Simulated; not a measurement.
## Is this structure of CaBe2Ge2 stable?

Atoms and cell were relaxed at zero pressure (0.7 % in volume from the start). The relaxed cell:

```xyz
10
Lattice="4.0337 0.0000 0.0000 0.0000 4.0337 0.0000 0.0000 0.0000 9.8590" Properties=species:S:1:pos:R:3 pbc="T T T"
Ge    1.0084    1.0084    3.6266
Ge    3.0252    3.0252    6.2324
Ca    1.0084    1.0084    7.3482
Ca    3.0252    3.0252    2.5108
Be    1.0084    1.0084    1.3280
Be    3.0252    3.0252    8.5310
Ge    3.0252    1.0084    0.0000
Ge    1.0084    3.0252    0.0000
Be    3.0252    1.0084    4.9295
Be    1.0084    3.0252    4.9295
```

Space group P4/nmm (No. 129); conventional cell a = 4.034 Å, b = 4.034 Å, c = 9.859 Å, α = 90.00°, β = 90.00°, γ = 90.00°.

All energies were calculated with an electronic-structure code (PBE; 420 eV; 8×8×3 Γ-centred mesh; fermi-dirac occupations of width 0.100 eV). Spin: none; no U, no spin-orbit coupling.

Question: What is its formation energy?

Answer: -0.262 eV an atom at 0 K against the elements' lowest computed crystals and the free molecules of gases, with no empirical correction.

Question: Is it stable against splitting into other phases?

Answer: Among the phases that we computed and relaxed alike, the lowest mixture with other formulas is 40 % Be + 60 % CaGe₂ (shares of atoms). The cell lies 33 meV an atom above it, so it would gain by splitting into them.

The start was: a database entry at a slightly scaled volume.

Caveats: differences under 20 meV an atom lie within the error of meshes and cutoff; the relaxation keeps the start's symmetry, so a distorted cell may lie lower.

Time and hardware: the run behind this (10 atoms in its input) took 67 s of wall time on 2 threads (processor not recorded). Command: `dft run input.yaml --threads 2 --pin off --max-ram 2560MiB --backend cpu --events-out ev --progress --plain --runs-dir out`. The program was a development build.
